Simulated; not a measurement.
The system is MnRh.

```
CELL_PARAMETERS angstrom
3.04400 0.00000 0.00000
0.00000 3.04400 0.00000
0.00000 0.00000 3.04400
ATOMIC_POSITIONS crystal
Rh 0.50000 0.50000 0.50000
Mn 0.00000 0.00000 0.00000
```

| Property | Result |
| --- | --- |
| Program | unnamed code |
| Task | relaxation of cell and atoms |
| Functional | HSEsol |
| Potentials or basis | built-in PAW |
| Cutoff | 420 eV (not typed: the program's choice for these potentials) |
| k mesh | 5 × 5 × 5 |
| Occupations | fermi-dirac, width 0.05 eV |
| Spin | collinear spin, ferromagnetic start |
| Starting moments | [0.6, 4.0] μB |

At the start: volume 14.10 Å³/atom.

Task: Where does the relaxation end?

Result: It ends after 5 steps and the volume is 13.60 Å³/atom (-3.6 %); space group Pm-3m (No. 221, to 0.05 Å); moment 4.01 μB per cell.

The path:
| step | energy change (eV) | largest force (eV/Å) | volume (Å³) |
| --- | --- | --- | --- |
| 1 | 0.0000 | 0.0000 | 28.21 |
| 2 | -0.0202 | 0.0000 | 26.93 |
| 3 | -0.0213 | 0.0000 | 27.21 |
| 4 | -0.0214 | 0.0000 | 27.19 |
| 5 | -0.0203 | 0.0000 | 27.19 |

Final structure:
```
Rh Mn
1.0
     3.00707    0.00000    0.00000
     0.00000    3.00707    0.00000
     0.00000    0.00000    3.00707
Rh Mn
1 1
Direct
  0.50000 0.50000 0.50000
  0.00000 0.00000 0.00000
```

Caveat: the k mesh is coarse (spacing up to 0.41 Å⁻¹), so the values aren't converged, least of all with exact exchange; the magnetic or orbital state may not be the lowest; the plane-wave basis is chosen anew once the cell has moved, so the energies of steps on either side of that aren't comparable; the PAW data sets come from PBE, with cores solved anew for the run's functional, which leaves a small shift of forces and pressure.

Timing: a run of the HSEsol cell relaxation behind this (2 atoms in its input) took 1.7 min on 2 threads of Arm Neoverse V1, with a peak memory of 0.82 GiB. Command: `dft run input.yaml --threads 2 --pin off --max-ram 5632MiB --backend cpu --events-out ev --progress --plain --runs-dir out`. The host was shared, so the time is rough. The program was a development build.
